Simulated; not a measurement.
## ZnAg: strain energy, fitted

ZnAg, Pm-3m, a = 3.182 Å. The structure is a Materials Project entry; whether it is the stable form wasn't checked. The program: PBE, PAW, 420 eV, Γ-centred 14×14×14 mesh on 2 atoms, Gaussian smearing 0.10 eV; no spin polarisation. Series: equal strain along all axes, cell held, atoms fixed by symmetry; x is the strain in per cent. y is the free energy over the unstrained cell, V0 = 16.111 Å³/atom.

```tsv
x (%)	y (meV/atom)
-6.0	199.70
-4.0	80.73
-2.0	?
0.0	0.00
2.0	15.26
4.0	55.54
6.0	113.94
```

Task: Fit y = c2 x² + c3 x³ to the other rows, turn c2 into a modulus, and predict the missing energy.

Result: Least squares on the rows shown. y = 4.3393 x² − 0.19842 x³. In eV per unit strain² c2 is 43.39; the stiffness is B for this strain (E = 9/2 B V0 ε², shape held): 2 × 43.39 × 160.2 / (9 × 16.111) = 96 GPa. At x = -2.0 the fit asked for gives 18.94 meV/atom. The run gave 18.38 meV/atom, so the fit is 0.56 meV/atom too high, within the rms miss on the fitted rows (0.93 meV/atom).

Time and hardware: 7 of the runs behind this (PBE single point; inputs of 2 atoms) needed 1.7 to 3.8 s of wall time each (median 1.8 s), on one thread (processor not recorded). The program was a development build.
